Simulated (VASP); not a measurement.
Crystal: CaNi5.

```
Ni Ca
1.0
     4.87494    0.00000    0.00000
    -2.43747    4.22182    0.00000
     0.00000    0.00000    3.89507
Ni Ca
5 1
Direct
  0.66667 0.33333 0.00000
  0.33333 0.66667 0.00000
  0.00000 0.50000 0.50000
  0.50000 0.50000 0.50000
  0.50000 0.00000 0.50000
  0.00000 0.00000 0.00000
```

The cell comes from a database or a generator and needn't be the stable form of this composition.

```yaml
Program: VASP 6.6.1
Task: single point
Functional: PBE
Potentials_or_basis: VASP PAW PBE potentials, release 64 (Ni, Ca_sv)
Cutoff: 520 eV
k_mesh: 6 × 6 × 7
Occupations: fermi-dirac, width 0.05 eV
Spin: collinear spin, ferromagnetic start
Starting_moments: "[1.0, 1.0, 1.0, 1.0, 1.0, 0.0] μB"
```

On this cell: pressure 4.8 GPa; largest force under 0.003 eV/Å; net moment 1.97 μB per cell; site moments Ni +0.38, +0.45; Ca -0.03 μB; band gap on the k mesh none (metal or under the smearing width).

The same run follows on a disturbed copy (atoms moved at random, drawn with an rms of 0.05 Å):

```xyz
6
Lattice="4.8749 0.0000 0.0000 -2.4375 4.2218 0.0000 0.0000 0.0000 3.8951" Properties=species:S:1:pos:R:3 pbc="T T T"
Ni    2.4057    1.3812   -0.0333
Ni   -0.0369    2.7931    0.0028
Ni   -1.2407    2.1796    1.9493
Ni    1.2039    2.1274    1.9413
Ni    2.4008    0.0325    1.9549
Ca    0.0140   -0.0307    0.0078
```

Problem. What changes?

Solution. The energy (extrapolated to zero smearing) moves by +7.3 meV/atom; pressure 5.0 GPa; largest force 0.510 eV/Å; net moment 1.97 μB per cell; site moments Ni +0.38, +0.45; Ca -0.03 μB; band gap on the k mesh none (metal or under the smearing width).

Forces on the atoms (eV/Å):
```
Ni   0.189  0.182  0.438
Ni   0.231  0.124 -0.051
Ni  -0.155 -0.434 -0.108
Ni  -0.110  0.076 -0.055
Ni   0.234 -0.164 -0.222
Ca  -0.389  0.216 -0.002
```

Stress tensor (GPa, compression positive):
```
 4.57 -0.04  0.05
-0.04  4.62  0.10
 0.05  0.10  5.85
```

Time and hardware: of two timed runs behind this (PBE single point; inputs of 6 atoms), the shorter needed 3 min of wall time and the longer 15 min, on one MPI rank of Intel Xeon Platinum 8488C (Sapphire Rapids). Launch command: `mpirun -np 1 vasp_std > vasp.out`. The hosts were shared, so the times are rough.
